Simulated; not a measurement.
Runs of the program on YSb. It takes space group Fm-3m (No. 225, cubic). The conventional cell has a = 6.190 Å, b = 6.190 Å, c = 6.190 Å, α = 90.00°, β = 90.00°, γ = 90.00°. Sb (site symmetry m-3m) has 6 Y at 3.10 Å as nearest neighbours. Y (site symmetry m-3m) has 6 Sb at 3.10 Å as nearest neighbours.

```csv
task,level,spin,k mesh,smearing,points for each segment of the path,mesh quality,gap on the mesh (eV),pressure (GPa)
single point,PBE,off,8 × 8 × 8,gaussian 0.011 eV,-,not flagged,none,0.4
band structure,LDA,off,8 × 8 × 8,fermi-dirac 0.05 eV,14,not flagged,none,-3.9
band structure,PBE,"SOC, no magnetisation",6 × 6 × 6,fermi-dirac 0.05 eV,14,not flagged,none,0.4
band structure,HF,off,4 × 4 × 4,fermi-dirac 0.05 eV,4,coarse,3.61,(a)
band structure,PBE,off,8 × 8 × 8,fermi-dirac 0.05 eV,14,not flagged,none,0.4
```

Alike in all rows: potentials or basis built-in PAW; cell as given; cutoff (eV) 420.

**Question.** Estimate the missing entries.

**Answer.** (a) 8.6.

Caveats: some runs use coarse meshes; spin-orbit coupling is left out, which moves the levels of the heavy elements (some runs); the PAW data sets come from PBE, with cores solved anew for the run's functional, which leaves a small shift of forces and pressure (some runs); the thresholds are loose for stress (some runs).

A k mesh can miss the band edges, and rows without SOC leave out spin-orbit coupling on Sb, Y.

A gap of «none» marks a metal or a gap under the smearing width.

Wall time of the runs with 2 atoms in the input: PBE single point, 0.73 s; PBE band structure, 1.9 s; LDA band structure, 2.6 s; PBE band structure with spin-orbit coupling, 13 s; HF band structure, 62 s. They ran on 2 threads of Arm Neoverse V2 or Intel Xeon 6975P-C (Granite Rapids). Each time covers all that its run computed. The hosts were shared, and the program was a development build.
